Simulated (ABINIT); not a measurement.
Set up this calculation in ABINIT 10.8.3 (patched build), as the native input.

```yaml
Task: equation of state
Functional: AM05
Potentials_or_basis: JTH PAW PBE v2.0
Cutoff: 463 eV
k_mesh: 7 × 7 × 7
Occupations: fermi-dirac, width 0.05 eV
Spin: no spin polarisation
Fine-grid_cutoff: 925.187 eV
Exchange_and_correlation_inside_the_PAW_spheres: full angular mesh (pawxcdev 0, this build's default; the released program takes 1)
```

The system is TePb.

```
CELL_PARAMETERS angstrom
4.00229 0.00000 0.00000
0.00000 4.00229 0.00000
0.00000 0.00000 4.00229
ATOMIC_POSITIONS crystal
Pb 0.00000 0.00000 0.00000
Te 0.50000 0.50000 0.50000
```

Measurements of this composition are mostly on another form, of space group No. 225.

The input as run:

run.abi

```
# Datasets: one volume each
ndtset 7
getwfk -1
scalecart1 3*0.9795861087
scalecart2 3*0.9864848297
scalecart3 3*0.9932883884
scalecart4 3*1.0000000000
scalecart5 3*1.0066227096
scalecart6 3*1.0131594038
scalecart7 3*1.0196128224

# Pseudopotentials
pp_dirpath "./"
pseudos "Pb.GGA_PBE-JTH.xml, Te.GGA_PBE-JTH.xml"

# Structure
acell 7.5632263022 7.5632263022 7.5632263022
rprim
     1.0000000000     0.0000000000     0.0000000000
     0.0000000000     1.0000000000     0.0000000000
     0.0000000000     0.0000000000     1.0000000000
ntypat 2
znucl 82 52
natom 2
typat 1 2
xred
     0.0000000000     0.0000000000     0.0000000000
     0.5000000000     0.5000000000     0.5000000000

# Plane-wave basis
ecut 17.0
pawecutdg 34.0

# k points
kptopt 1
ngkpt 7 7 7
nshiftk 1
shiftk 0.0 0.0 0.0

# Exchange and correlation
ixc -120135

# Bands and occupations
nband 14
occopt 3
tsmear 0.05 eV

# SCF cycle
nstep 100
tolvrs 1.0e-9

# Output
iomode 3
prtwf 1
prtden 0
prteig 0
prtebands 0
enunit 2
```

Potentials or basis: JTH PAW PBE v2.0.

Run with:

```sh
$ abinit run.abi > log 2>&1
```

It gave:

| Item | Value |
| --- | --- |
| Equilibrium volume | 30.17 Å³/atom (rough: see the caveat) |
| Bulk modulus | 44 GPa (rough) |

Caveat: the cutoff is too short for stress, so the log's stress isn't used; pressures at fixed basis lie under the slope of the energies; the minimum lies near or beyond the end of the volumes run; the PAW data sets were made with another functional, which shifts forces and pressure a little.

Wall time 100 s on 1 thread of Arm Neoverse V1 (shared host), peak memory 0.14 GiB.
